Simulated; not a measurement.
Geometry optimisation: input, command and trajectory.

```yaml
crystal:
  lattice:
    - [3.3134750463, 0.0, 0.0]
    - [-1.6567375232, 2.8695535649, 0.0]
    - [0.0, 0.0, 11.6027369893]
  atoms:
    - { symbol: Hf, position: [0.6666666667, 0.3333333333, 0.8994379972] }
    - { symbol: Hf, position: [0.3333333333, 0.6666666667, 0.3994379972] }
    - { symbol: Hf, position: [0.6666666667, 0.3333333333, 0.6005620028] }
    - { symbol: Hf, position: [0.3333333333, 0.6666666667, 0.1005620028] }
    - { symbol: S, position: [0.0, 0.0, 0.75] }
    - { symbol: S, position: [0.0, 0.0, 0.25] }
basis:
  ecutwfc: 420
kpoints:
  mp_grid: { grid: [12, 12, 4] }
hamiltonian:
  xc: pbe
scf:
  occupations: { method: gaussian, width: 0.1 }
output:
  forces: true
  stress: true
  eigenvalues: true
  write_density: true
  write_potential: true
  elf: true
  volumetric_format: npy
relax:
  adjacent_minimum: "off"
  f_tol: 0.01
  max_steps: 30
  cell: { stress_tol: 0.1, fix: [volume] }
```

```bash
dft run input.yaml --threads 1 --pin off --max-ram 2560MiB --backend cpu --events-out ev --progress --plain --runs-dir out
```

The calculation used an electronic-structure code, DFT PBE, scalar-relativistic, plane waves, PAW.

The volume is held at 0.94 times that of the relaxed cell.

Of 5 frames 4 are shown, positions in Å and forces in eV/Å; the SCF threshold varies from step to step. Steps run on the plane waves of an earlier cell, with a Pulay correction in the pressure. The basis is chosen afresh for the last frame, the zero of the energies, and at times for earlier ones too; energy and pressure step there, also at an unchanged geometry. The mark taken_back stands on steps that the optimiser undid.

```xyz
6
Lattice="3.3135 0.0000 0.0000 -1.6567 2.8696 0.0000 0.0000 0.0000 11.6027" Properties=species:S:1:pos:R:3:forces:R:3 pbc="T T T" step=1 free_energy_over_end_meV_per_atom=0.21 pressure_GPa=9.17
Hf    1.6567    0.9565   10.4359    0.0000    0.0000    0.0057
Hf    0.0000    1.9130    4.6346    0.0000    0.0000    0.0057
Hf    1.6567    0.9565    6.9682    0.0000    0.0000   -0.0057
Hf    0.0000    1.9130    1.1668    0.0000    0.0000   -0.0057
S     0.0000    0.0000    8.7021    0.0000    0.0000    0.0000
S     0.0000    0.0000    2.9007    0.0000    0.0000    0.0000
6
Lattice="3.2958 0.0000 0.0000 -1.6479 2.8542 0.0000 0.0000 0.0000 11.7275" Properties=species:S:1:pos:R:3:forces:R:3 pbc="T T T" step=2 free_energy_over_end_meV_per_atom=1.14 pressure_GPa=8.88 taken_back
Hf    1.6479    0.9514   10.5428    0.0000    0.0000    0.1500
Hf    0.0000    1.9028    4.6790    0.0000    0.0000    0.1500
Hf    1.6479    0.9514    7.0485    0.0000    0.0000   -0.1500
Hf    0.0000    1.9028    1.1847    0.0000    0.0000   -0.1500
S     0.0000    0.0000    8.7956    0.0000    0.0000    0.0000
S     0.0000    0.0000    2.9319    0.0000    0.0000    0.0000
6
Lattice="3.3074 0.0000 0.0000 -1.6537 2.8643 0.0000 0.0000 0.0000 11.6454" Properties=species:S:1:pos:R:3:forces:R:3 pbc="T T T" step=3 free_energy_over_end_meV_per_atom=0.01 pressure_GPa=9.06
Hf    1.6537    0.9548   10.4753    0.0000    0.0000    0.0126
Hf    0.0000    1.9095    4.6526    0.0000    0.0000    0.0126
Hf    1.6537    0.9548    6.9927    0.0000    0.0000   -0.0126
Hf    0.0000    1.9095    1.1701    0.0000    0.0000   -0.0126
S     0.0000    0.0000    8.7340    0.0000    0.0000    0.0000
S     0.0000    0.0000    2.9113    0.0000    0.0000    0.0000
6
Lattice="3.3070 0.0000 0.0000 -1.6535 2.8640 0.0000 0.0000 0.0000 11.6481" Properties=species:S:1:pos:R:3:forces:R:3 pbc="T T T" step=5 free_energy_over_end_meV_per_atom=0.00 pressure_GPa=9.06
Hf    1.6535    0.9547   10.4785    0.0000    0.0000    0.0022
Hf    0.0000    1.9093    4.6545    0.0000    0.0000    0.0022
Hf    1.6535    0.9547    6.9936    0.0000    0.0000   -0.0022
Hf    0.0000    1.9093    1.1696    0.0000    0.0000   -0.0022
S     0.0000    0.0000    8.7360    0.0000    0.0000    0.0000
S     0.0000    0.0000    2.9120    0.0000    0.0000    0.0000
```

Time: 120 s on 1 thread of Intel(R) Xeon(R) Platinum 8259CL CPU @ 2.50GHz (Skylake/Cascade Lake) (shared host), peak memory 0.65 GiB.

Spin–orbit coupling is left out, which can shift energies with elements as heavy as these.